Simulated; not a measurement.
## Relativity in NiHg

```
Ni Hg
1.0
     3.10170    0.00000    0.00000
     0.00000    3.10170    0.00000
     0.00000    0.00000    3.25815
Ni Hg
1 1
Direct
  0.50000 0.50000 0.50000
  0.00000 0.00000 0.00000
```

Atoms are numbered in the order listed.

The cell is the one relaxed in the Materials Project (mp-1057320), not relaxed further here; entries there can be hypothetical.

Spin polarisation is left out, and whether a magnetic state lies lower isn't shown here.

One fixed cell is solved with r²SCAN by full-potential LAPW under different relativistic treatments. Pressure is positive in compression.

No spin–orbit coupling, which matters for the heavy atoms here.

Settings: a Γ-centred 11×11×10 k mesh, Fermi–Dirac smearing of 0.05 eV, basis error target 0.25 meV/atom, no spin polarisation.

```tsv
setting	P (GPa)
scalar-relativistic	-5.01
non-relativistic	?
scalar-relativistic, point nuclei	-5.02
scalar-relativistic, inner shells corrected to Dirac	-4.96
```

Question: What belongs in the row "non-relativistic", column "P (GPa)"?

Answer: 8.77.

Cost: 4 timed runs behind this (inputs of 2 atoms) took 79 s to 1.9 min of wall time each, on one thread of Arm Neoverse V1 (where recorded). Some hosts were shared, so the times are rough. The program was a development build.
